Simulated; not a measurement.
**Settings compared: Rb2O**

The command:

```bash
dft run input.yaml --threads 1 --pin off --max-ram 2560MiB --backend cpu --events-out ev --progress --plain --runs-dir out
```

The input file (plane waves):

```yaml
crystal:
  lattice:
    - [0.0, 3.339782, 3.339782]
    - [3.339782, 0.0, 3.339782]
    - [3.339782, 3.339782, 0.0]
  atoms:
    - { symbol: Rb, position: [0.25, 0.25, 0.25] }
    - { symbol: Rb, position: [0.75, 0.75, 0.75] }
    - { symbol: O, position: [0.0, 0.0, 0.0] }
  symmetry: { tolerance: 0.0003 }
kpoints:
  mp_grid: { grid: [5, 5, 5], shift: [0, 0, 0] }
magnetization:
  spin_polarized: false
scf:
  occupations: { method: gaussian, width: 0.0421 }
hamiltonian:
  pseudopotentials: { kind: paw }
  xc: pbe
basis:
  ecutwfc: 420
output:
  forces: true
  stress: true
  eigenvalues: true
relax:
  max_steps: 40
  cell: {}
```

Origin of the cell: a database entry, scaled a little.

Output of this run (shortened):

```
SCF iter   1: F=—  HF=-7102.305602 eV  Δρ=1.82e-3  dr2=3.07e-3
SCF iter   2: F=—  HF=-7102.307096 eV  Δρ=2.80e-3  dr2=5.59e-3
SCF iter   3: F=—  HF=-7102.306129 eV  Δρ=2.62e-4  dr2=5.35e-5
SCF iter   4: F=—  HF=-7102.306231 eV  Δρ=7.66e-5  dr2=5.31e-6
SCF iter   5: F=—  HF=-7102.306232 eV  Δρ=2.05e-5  dr2=4.49e-7
SCF iter   6: F=-7102.306234 eV  HF=-7102.306234 eV  Δρ=5.81e-6  dr2=3.18e-8
relax step   1: F+E_penalty+E_count = -7102.306234 eV  Δ(F+E_penalty+E_count) = +0.000e0 eV  max|allowed force component| = 1.619e-17 eV/Å  Δτ_max = 0.0000 Å  P = +2.317 GPa  Ω = 74.505 Å³  ( […]
relax step   2: F+E_penalty+E_count = -7102.338653 eV  Δ(F+E_penalty+E_count) = -3.242e-2 eV  max|allowed force component| = 8.943e-17 eV/Å  Δτ_max = 0.0000 Å  P = -0.354 GPa  Ω = 81.544 Å³ […]
relax step   3: F+E_penalty+E_count = -7102.340800 eV  Δ(F+E_penalty+E_count) = -2.147e-3 eV  max|allowed force component| = 1.264e-16 eV/Å  Δτ_max = 0.0000 Å  P = -0.034 GPa  Ω = 80.536 Å³ […]
relax step   4: F+E_penalty+E_count = -7102.349806 eV  Δ(F+E_penalty+E_count) = -9.006e-3 eV  max|allowed force component| = 1.141e-16 eV/Å  Δτ_max = 0.0000 Å  P = +0.146 GPa  Ω = 80.536 Å³  stress off target by 1.46e-1 GPa […]
relax step   5: F+E_penalty+E_count = -7102.349603 eV  Δ(F+E_penalty+E_count) = +2.034e-4 eV  max|allowed force component| = 1.018e-16 eV/Å  Δτ_max = 0.0000 Å  P = +0.013 GPa  Ω = 80.991 Å³ […]
relax step   6: F+E_penalty+E_count = -7102.350009 eV  Δ(F+E_penalty+E_count) = -4.064e-4 eV  max|allowed force component| = 1.141e-16 eV/Å  Δτ_max = 0.0000 Å  P = +0.016 GPa  Ω = 80.991 Å³  stress off target by 1.63e-2 GPa […]
SCF 6 converged in 6 iterations: F = -7102.350009 eV  dr2 = 9.12e-13
basis re-selected at this cell: Δ(F+E_penalty+E_count) = -4.064e-4 eV, ΔP = +0.004 GPa vs the last step (what re-selecting the basis moved, of the pressure what is left beyond the Pulay corre […]
SCF converged after 6 iterations
Free energy (F): -7102.350009 eV
Harris-Foulkes:  -7102.350009 eV  (|F-HF|=7.28e-12)
Internal energy: -7102.350009 eV  (E = F + TS)
E sigma→0 (E₀):  -7102.350009 eV
Fermi energy:    6.134439 eV
--- Per-component energies (eV) ---
  E_band       = -135.570193
  E_kinetic    = 560.147976
  E_local      = -1405.865632  (includes V_loc(G=0)·N_el)
  E_nonlocal   = 394.305518
  E_hartree    = 397.417885
  E_xc         = -337.006139
  E_vxc        = -370.672429  (∫ρ·V_xc dr)
  E_paw        = -5393.041732  (= ΣΔE_a)
  E_vpaw       = -108.323745  (= ΣTr[D̂ρ^β])
  E_aug_tail   = 0.002340  (compensation charges beyond the density's cutoff)
  E_ewald      = -1318.310227
  E_smearing   = -0.000000  (= −TS)
  Σ components = -7102.350009   (vs F -7102.350009, Δ=0.00e0)
--- Forces (eV/Å), atoms counted from 1 ---
  atom   1  Rb    -0.000000     0.000000     0.000000
  atom   2  Rb     0.000000    -0.000000    -0.000000
  atom   3  O      0.000000    -0.000000    -0.000000
  max |Σ_I F_I| component: 3.70e-17 eV/Å
--- Stress (GPa, compression-positive) ---
        0.016304      -0.000000      -0.000000
       -0.000000       0.016304      -0.000000
       -0.000000      -0.000000       0.016304
  P = ⅓ Tr σ = 0.0163 GPa (0.163 kbar)
--- Relaxed structure (4 steps of the walk, 4 accepted, 2 SCFs on fresh bases) ---
  F+E_penalty+E_count = -7102.350009 eV   max|allowed force component| = 1.141e-16 eV/Å   (the final SCF, on the basis selected at the relaxed cell)
  cell:  # Å, volume = 80.9909 Å³
    - [0.0, 3.434014, 3.434014]
    - [3.434014, 0.0, 3.434014]
    - [3.434014, 3.434014, 0.0]
  atoms:
    - { symbol: Rb, position: [0.250000, 0.250000, 0.250000] }
    - { symbol: Rb, position: [0.750000, 0.750000, 0.750000] }
    - { symbol: O, position: [0.0, 0.0, 0.0] }
```

The same input was run again with these changes:

1. `magnetization` { spin_polarized: false } → { spin_polarized: true } (starts: flip); `crystal.symmetry` { tolerance: 0.0003 } → { detect: false }; typed moments: none
2. `basis.ecutwfc` 420 → "36.7 Ry"
3. `crystal.symmetry` { tolerance: 0.0003 } → { detect: false }; `kpoints.mp_grid.grid` [5, 5, 5] → [4, 4, 4]
4. `basis.xc_grid` default → 2

```tsv
run	end	SCF iterations	volume (Å³/atom)	max force component (eV/Å)	gap on mesh (eV)	moment (μB)	ΔE(σ→0) (meV/atom)
base	converged	35	27.00	0.000	1.37	–	0
1	converged	44	27.00	0.001	1.37	0.00	0.00
2	converged	24	27.03	0.000	1.37	–	-1.84
3	converged	42	26.99	0.000	1.33	–	0.07
4	converged	35	27.00	0.000	1.37	–	0.00
```

Energies are compared only where functional, datasets, charge and starting cell are the same.

Caveats of the base run: the relaxation held the start's symmetry, so the end may be a saddle point.

Run 1: spin is on but no moment was typed; the displaced walk ended near the symmetry of the start; the program displaced the start to leave a saddle point.
Run 3: the displaced walk ended near the symmetry of the start; the program displaced the start to leave a saddle point.

Time of the base run: 3.9 s on 1 thread of Intel(R) Xeon(R) Platinum 8559C (Emerald Rapids) (shared host), peak memory 0.37 GiB, from the program's own first density.
